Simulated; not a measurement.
**Sn under changes of volume**

One of the cells (28.673 Å³/atom); the others are scaled copies at fixed shape and fractional positions:

```xyz
1
Lattice="-1.7265 1.7755 2.3383 1.7265 -1.7755 2.3383 1.7265 1.7755 -2.3383" Properties=species:S:1:pos:R:3 pbc="T T T"
Sn    0.0000    0.0000    0.0000
```

This isn't the form of Sn at room conditions, which is tetragonal (white tin).

| Quantity | Value |
| --- | --- |
| Program | unnamed code |
| Functional | r2SCAN |
| Potentials or basis | all-electron LAPW, scalar-relativistic |
| Cutoff | 155 eV (chosen from the basis error) |
| Basis error allowed | 0.001 eV/atom |
| k mesh | 11 × 11 × 11 |
| Occupations | fermi-dirac, width 0.05 eV |
| Spin | no spin polarisation |

| volume (Å³/atom) | energy over the lowest point (meV/atom) | pressure (GPa) |
| --- | --- | --- |
| 26.953 | 1.13 | 0.9 |
| 27.526 | 0.00 | -0.3 |
| 28.100 | 2.73 | -1.3 |
| 28.673 | 8.87 | -2.2 |
| 29.247 | ? | ? |
| 29.820 | 29.90 | -3.7 |
| 30.394 | 44.16 | -4.3 |

Problem. What does the run at 29.247 Å³/atom give?

Solution. Energy over the lowest point 18.06 meV/atom; pressure -3.0 GPa.

Worked out: A Birch-Murnaghan fit of order 3 (a polynomial in V^(-2/3)) to the other rows has its minimum at 27.40 Å³/atom with B0 = V·E''(V) = 53 GPa and B' = 4.7 at fixed shape and positions, which overstates the stiffness. It gives 18.05 meV/atom at 29.247 Å³/atom, against the run's 18.06, and -dE/dV = -3.0 GPa, against -3.0.

Energies are extrapolated to zero smearing.

Cost: 7 timed runs behind this (r2SCAN single point) took 32 to 39 s of wall time each (median 36 s), on one thread of Intel Xeon at 2.5 GHz (Skylake/Cascade Lake). Launch command: `dft run input.yaml --threads 1 --pin off --max-ram 3072MiB --backend cpu --events-out ev --progress --plain --runs-dir out`. The hosts were shared with other jobs. The program was a development build.
